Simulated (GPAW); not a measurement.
# ScCuO2 (P6_3/mmc) in GPAW: single point with PBE

Aim: the single point of ScCuO2 with PBE.

All numbers are computed with GPAW 26.7.0; they aren't measurements. Logs are shortened: lines on timing, memory, paths and dates and some standing lists are left out, and cuts for length are marked. The log counts tension as positive stress, the text compression.

### 1 The cell of the first run

It takes space group P6_3/mmc (No. 194, hexagonal). The conventional cell has a = 3.215 Å, b = 3.215 Å, c = 11.386 Å, α = 90.00°, β = 90.00°, γ = 120.00°. Around Cu (site symmetry -6m2) lie 2 O at 1.83 Å. Around Sc (site symmetry -3m) lie 6 O at 2.12 Å. Around O (site symmetry 3m) lie 1 Cu at 1.83 Å.

### 2 Single point, PBE (the cell as VASP's run set it)

Input file run.py:

```python
from ase.dft.bandgap import bandgap
from ase.io import read, write
from ase.units import GPa
from gpaw import GPAW, PW

atoms = read('POSCAR')

calc = GPAW(mode=PW(800),
            xc='PBE',
            kpts={'size': (10, 10, 3), 'gamma': True},
            occupations={'name': 'methfessel-paxton', 'order': 0, 'width': 0.05},
            nbands=61,
            convergence={'density': 1e-05, 'energy': 1e-05},
            maxiter=150,
            txt='gpaw.txt')
atoms.calc = calc
energy = atoms.get_potential_energy()
forces = atoms.get_forces()
stress = atoms.get_stress()
calc.write('gs.gpw')
write('result.traj', atoms)
print(f'Energy: {energy:.6f} eV')
print('Forces (eV/A):')
print(forces.round(4))
print('Stress (GPa):', (stress / GPa).round(3))
print('Fermi level:', round(calc.get_fermi_level(), 4), 'eV')
print(f'Gap: {bandgap(calc)[0]:.4f} eV, direct: {bandgap(calc, direct=True)[0]:.4f} eV')
```

Input file POSCAR:

```
ScCuO2
1.0
    3.2146000000      0.0000000000      0.0000000000
   -1.6073000000      2.7839252630      0.0000000000
    0.0000000000      0.0000000000     11.3857000000
Cu Sc O
2 2 4
Direct
    0.6666666667      0.3333333333      0.7500000000
    0.3333333333      0.6666666667      0.2500000000
    0.0000000000      0.0000000000      0.0000000000
    0.0000000000      0.0000000000      0.5000000000
    0.6666666667      0.3333333333      0.9107200000
    0.3333333333      0.6666666667      0.0892800000
    0.3333333334      0.6666666667      0.4107200000
    0.6666666666      0.3333333333      0.5892800000
```

Potentials or basis: GPAW PAW data sets (gpaw-data 1.2.1), pw.

Run with:

```console
OMP_NUM_THREADS=1 python run.py
```

gpaw.txt:

```text
__  _  _
 | _ |_)|_||  |
 |__||  | ||/\| - 26.7.0

Input parameters:
  mode=PW(ecut=800.0),
  convergence={'density': 1e-05, 'energy': 1e-05},
  kpts=MonkhorstPack(size=(10, 10, 3), gamma=True),
  maxiter=150,
  nbands=61,
  occupations=Occupations(name='methfessel-paxton', order=0, width=0.05),
  xc=XC(name='PBE')

Diagonalizing LCAO Hamiltonian
Converting LCAO to pw mode

            O

            Cu

            O

       ScO

         Cu

         O

       Sc

Atoms  # Å, Bohr magnetons
|   | symbol |         x |        y |         z |    initial magnetic moments |
|---|--------|-----------|----------|-----------|-----------------------------|
| 0 |     Cu |  1.607300 | 0.927975 |  8.539275 | ( 0.0000,  0.0000,  0.0000) |
| 1 |     Cu | -0.000000 | 1.855950 |  2.846425 | ( 0.0000,  0.0000,  0.0000) |
| 2 |     Sc |  0.000000 | 0.000000 |  0.000000 | ( 0.0000,  0.0000,  0.0000) |
| 3 |     Sc |  0.000000 | 0.000000 |  5.692850 | ( 0.0000,  0.0000,  0.0000) |
| 4 |      O |  1.607300 | 0.927975 | 10.369185 | ( 0.0000,  0.0000,  0.0000) |
| 5 |      O | -0.000000 | 1.855950 |  1.016515 | ( 0.0000,  0.0000,  0.0000) |
| 6 |      O |  0.000000 | 1.855950 |  4.676335 | ( 0.0000,  0.0000,  0.0000) |
| 7 |      O |  1.607300 | 0.927975 |  6.709365 | ( 0.0000,  0.0000,  0.0000) |

Unit cell  # Å
| periodic |         x |        y |         z |   lengths |     angles |
|----------|-----------|----------|-----------|-----------|------------|
|      yes |  3.214600 | 0.000000 |  0.000000 |  3.214600 |  90.000000 |
|      yes | -1.607300 | 2.783925 |  0.000000 |  3.214600 |  90.000000 |
|      yes |  0.000000 | 0.000000 | 11.385700 | 11.385700 | 120.000000 |

Number of symmetries: 12
Symmetry operations  # r_c * U_cc + t_c -> r_c
|    | kind |            matrix            |
|----|------|------------------------------|
|  0 |  σ   |  1, 1, 0,  0,-1, 0,  0, 0, 1 |
|  1 |  S6  |  1, 1, 0, -1, 0, 0,  0, 0,-1 |
|  2 |  E   |  1, 0, 0,  0, 1, 0,  0, 0, 1 |
|  3 |  C2  |  1, 0, 0, -1,-1, 0,  0, 0,-1 |
|  4 |  C2  |  0, 1, 0,  1, 0, 0,  0, 0,-1 |
|  5 |  C3  |  0, 1, 0, -1,-1, 0,  0, 0, 1 |
|  6 |  S6  |  0,-1, 0,  1, 1, 0,  0, 0,-1 |
|  7 |  σ   |  0,-1, 0, -1, 0, 0,  0, 0, 1 |
|  8 |  σ   | -1, 0, 0,  1, 1, 0,  0, 0, 1 |
|  9 |  i   | -1, 0, 0,  0,-1, 0,  0, 0,-1 |
| 10 |  C3  | -1,-1, 0,  1, 0, 0,  0, 0, 1 |
| 11 |  C2  | -1,-1, 0,  0, 1, 0,  0, 0,-1 |

BZ-sampling:
  Number of BZ points: 300
  Number of IBZ points: 36

  Monkhorst-Pack size: [10, 10, 3]
  Monkhorst-Pack shift: [0.05, 0.05, 0.0]

K-points  # in reciprocal-cell coordinates
|     |                                coordinates |     weight |
|-----|--------------------------------------------|------------|
|   0 | (  0.00000000,   0.00000000,   0.00000000) | 0.00333333 |
|   1 | (  0.00000000,   0.00000000,   0.33333333) | 0.00666667 |
|   2 | (  0.10000000,   0.00000000,  -0.33333333) | 0.02000000 |
|   3 | (  0.10000000,   0.00000000,   0.00000000) | 0.02000000 |
|   4 | (  0.10000000,   0.00000000,   0.33333333) | 0.02000000 |
|   5 | (  0.20000000,  -0.10000000,   0.00000000) | 0.02000000 |
|   6 | (  0.20000000,  -0.10000000,   0.33333333) | 0.04000000 |
|   7 | (  0.20000000,   0.00000000,  -0.33333333) | 0.02000000 |
|   8 | (  0.20000000,   0.00000000,   0.00000000) | 0.02000000 |
|   9 | (  0.20000000,   0.00000000,   0.33333333) | 0.02000000 |
| ... |                                            |            |
|  35 | (  0.50000000,   0.50000000,   0.33333333) | 0.02000000 |

Plane wave coefficients: 5279
Cutoff: 800.0 eV

Spin-components: 1 (collinear spins)
Bands:           61
Projectors:      44
Spin-degeneracy: 2
Datatype:        complex128

Parallelization:
  kpt:    1
  domain: 1
  band:   1

Density:
  Valence electrons: 68.0
  Components: 1
  Grid points: [21 21 75]
  Charge: 0.0  # |e|

Potential:
  Grid points: [21 21 75]

species:
  Cu:
    name:    Copper
    Z:       29.0
    valence: 11
    core:    18
    charge:  0.0  # [|e|]
    compensation charges:
      type: gauss
      rc: 0.33  # [Å]
      lmax: 2
    cutoffs:
      filter: 2.06  # [Å]
      core: 2.43  # [Å]
    projectors
    | kind |    occ | energy [eV] | rcut [Å] |
    |------|--------|-------------|----------|
    |   4s |  1.000 |      -4.609 |    1.164 |
    |   4p |  0.000 |      -0.698 |    1.164 |
    |   3d | 10.000 |      -5.039 |    1.058 |
    |    s |        |      22.603 |    1.164 |
    |    p |        |      26.513 |    1.164 |
    |    d |        |      22.172 |    1.058 |

    Using partial waves for Cu as LCAO basis

  Sc:
    name:    Scandium
    Z:       21.0
    valence: 11
    core:    10
    charge:  0.0  # [|e|]
    compensation charges:
      type: gauss
      rc: 0.39  # [Å]
      lmax: 2
    cutoffs:
      filter: 2.14  # [Å]
      core: 1.08  # [Å]
    projectors
    | kind |    occ | energy [eV] | rcut [Å] |
    |------|--------|-------------|----------|
    |   3s |  2.000 |     -55.031 |    1.228 |
    |   4s |  2.000 |      -4.183 |    1.228 |
    |   3p |  6.000 |     -33.625 |    1.281 |
    |   4p |  0.000 |      -1.467 |    1.281 |
    |   3d |  1.000 |      -3.233 |    1.196 |
    |    d |        |      23.979 |    1.196 |

    Using partial waves for Sc as LCAO basis

  O:
    name:    Oxygen
    Z:       8.0
    valence: 6
    core:    2
    charge:  0.0  # [|e|]
    compensation charges:
      type: gauss
      rc: 0.21  # [Å]
      lmax: 2
    cutoffs:
      filter: 1.17  # [Å]
      core: 0.83  # [Å]
    projectors
    | kind |    occ | energy [eV] | rcut [Å] |
    |------|--------|-------------|----------|
    |   2s |  2.000 |     -23.961 |    0.688 |
    |   2p |  4.000 |      -9.029 |    0.598 |
    |    s |        |       3.251 |    0.688 |
    |    p |        |      18.182 |    0.598 |
    |    d |        |       0.000 |    0.619 |

    Using partial waves for O as LCAO basis

Reference energy: -139784.079128  # eV

eigensolver:
  PPCG
  Converge bands: occupied
  niter=2

density mixing:
  MSR1-Mixer
  Pratt-step length: 0.05
  Maximum mixing coefficient: 0.75
  Old densities: 10
  SVD Regularization: 0.005
  Good broyden scale: 1.0
  Trust region scale: 1.0
  Backstep threshold: 4.0
  History deletion threshold: 6.0
  Fourier metric: weight=20.0, sigma=0.015

occupation numbers:
  Methfessel-Paxton:
    width: 0.0500  # eV
    order: 0

poisson solver:
  ecut: 6400.0  # eV

xc functional:
  name: PBE with 2 nearest neighbor stencil

convergence criteria:
- Maximum integral of absolute [dens]ity change: 1e-05 electrons / valence electron
- Maximum [total energy] change in last 3 cyles: 1e-05 eV / valence electron
- Maximum integral of absolute [eigenst]ate change: 4e-08 eV^2 / valence electron
maximum number of iterations: 150

SCF iterations
|iter     | |      energy | eigst |  dens |
|---------|-|-------------|-------|-------|
|iter:   1| |  -67.316508 | +0.75 |       |
|iter:   2| |  -62.741159 | -0.46 | -0.90 |
|iter:   3| |  -57.704318 | -0.46 | -0.99 |
|iter:   4| |  -56.576256 | -0.71 | -1.27 |
|iter:   5| |  -56.510202 | -1.99 | -1.54 |
|iter:   6| |  -56.520147 | -1.94 | -1.72 |
|iter:   7| |  -56.518549 | -2.75 | -2.29 |
|iter:   8| |  -56.518501 | -4.10 | -2.92 |
|iter:   9| |  -56.518484c| -4.83 | -3.31 |
|iter:  10| |  -56.518483c| -5.94 | -3.77 |
|iter:  11| |  -56.518478c| -6.37 | -4.05 |
|iter:  12| |  -56.518477c| -6.82 | -4.46 |
|iter:  13| |  -56.518477c| -7.64c| -5.04c|

Converged in 13 steps
Energy contributions relative to reference atoms: (reference = -139784.079128)

Energy contributions:
  Kinetic:          36.388903
  Coulomb:         -46.938522
  Zero:              1.274023
  External:          0.000000
  Xc:              -47.242881
  Entropy:          -0.000000
  Spinorbit:         0.000000
  ----------------------------
  Free energy:     -56.518477
  Extrapolated:    -56.518477

dipole moment: (-8.659025, -14.997871, -30.669147)  # |e|*Ang

Fermi level: 7.282
Eigenvalues  # (at kpt = [0.000, 0.000, 0.000])
| band index |      eig [eV] | occ [0-2] |
|------------|---------------|-----------|
|          0 |       -43.525 |     2.000 |
|        ... |               |           |
|         26 |         3.930 |     2.000 |
|         27 |         3.930 |     2.000 |
|         28 |         3.934 |     2.000 |
|         29 |         3.934 |     2.000 |
|         30 |         4.308 |     2.000 |
|         31 |         4.308 |     2.000 |
|         32 |         4.963 |     2.000 |
|         33 |         4.963 |     2.000 |
|         34 |         7.769 |     0.000 |
|         35 |         8.646 |     0.000 |
|         36 |         8.646 |     0.000 |
|         37 |         8.659 |     0.000 |
|         38 |         8.659 |     0.000 |
|         39 |         9.154 |     0.000 |
|         40 |         9.248 |     0.000 |
|         41 |         9.557 |     0.000 |
|        ... |               |           |
|         60 |        22.385 |     0.000 |

Gap: 2.372 eV
Transition (v -> c):
  (s=0, k=34, n=33, [0.50, 0.50, 0.00]) -> (s=0, k=34, n=34, [0.50, 0.50, 0.00])
No difference between direct/indirect transitions

Forces  # eV/Ang
|        x |        y |        z |
|----------|----------|----------|
| -0.00000 |  0.00000 |  0.00010 |  # Cu   0
|  0.00000 | -0.00000 | -0.00010 |  # Cu   1
|  0.00000 | -0.00000 |  0.00000 |  # Sc   2
|  0.00000 |  0.00000 |  0.00000 |  # Sc   3
|  0.00000 |  0.00000 |  0.23344 |  # O    4
|  0.00000 |  0.00000 | -0.23344 |  # O    5
| -0.00000 | -0.00000 |  0.23457 |  # O    6
|  0.00000 | -0.00000 | -0.23457 |  # O    7

Stress tensor  # eV/Ang^3
|         x |         y |         z |
|-----------|-----------|-----------|
| -0.016192 | -0.000000 |  0.000000 |
| -0.000000 | -0.016192 |  0.000000 |
|  0.000000 |  0.000000 | -0.036528 |

# Writing to gs.gpw (mode='')
```

Run time: 4.7 min. Hardware: 1 thread of Arm Neoverse V2, shared host; peak memory 0.45 GiB.

Results:

```
Free energy            : -56.5185 eV
Pressure               : 3.7 GPa
Largest force          : 0.235 eV/Å
Band gap on the k mesh : 2.37 eV, direct
```

Forces in eV/Å, atoms in the order of the input:
```
Cu   0.000  0.000  0.000
Cu   0.000  0.000  0.000
Sc   0.000  0.000  0.000
Sc   0.000  0.000  0.000
O    0.000  0.000  0.233
O    0.000  0.000 -0.233
O    0.000  0.000  0.235
O    0.000  0.000 -0.235
```

Stress tensor (GPa, compression positive):
```
2.59 0.00 0.00
0.00 2.59 0.00
0.00 0.00 5.85
```

Caveat: with these Cu and Au data sets, volumes or pressures lay over 1.5 % or 2 GPa off other programs in two to four cells of ten; an odd mesh through Γ misses points on the zone boundary, where band edges often lie.
